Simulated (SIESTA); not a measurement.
Crystal: TlF.

```
Tl F
1.0
    -1.90200    1.90200    3.06000
     1.90200   -1.90200    3.06000
     1.90200    1.90200   -3.06000
Tl F
1 1
Direct
  0.00000 0.00000 0.00000
  0.50000 0.50000 0.00000
```

Base run:

```yaml
Program: SIESTA 5.4.2
Functional: PBEsol
Potentials_or_basis: PseudoDojo 0.4 standard (PBEsol files)
Basis: DZP (energy shift 0.003 Ry; two zetas on semicore shells)
Grid_cutoff: 800 Ry
Energy_shift: 0.003 Ry
k_mesh: 10 × 10 × 10
Occupations: fermi-dirac, width 0.05 eV
Spin: no spin polarisation
```

Its results: band gap on the k mesh 1.96 eV, direct; pressure -0.8 GPa.

Task: The run is repeated on the same cell with these changes: functional from PBEsol to LDA; potentials or basis from PseudoDojo 0.4 standard (PBEsol files) to PseudoDojo 0.4 standard (LDA files). What comes out?

Result: Band gap on the k mesh 1.93 eV, direct; pressure -3.3 GPa.

Caveats: spin-orbit coupling is left out, which as a rule narrows the gap of such compounds by several tenths of an eV; the basis of atomic orbitals isn't converged, which shifts pressures, moduli and gaps.

A k mesh can miss the band edges.

Wall-clock times with 2 atoms in the input: LDA single point, 61 s; PBEsol single point, 67 s. They ran on one thread of Arm Neoverse V1. Launch command of the longer: `siesta TlF.fdf > TlF.out 2>&1`. Each time covers all that its run computed. The hosts were shared with other jobs, which can slow a run.
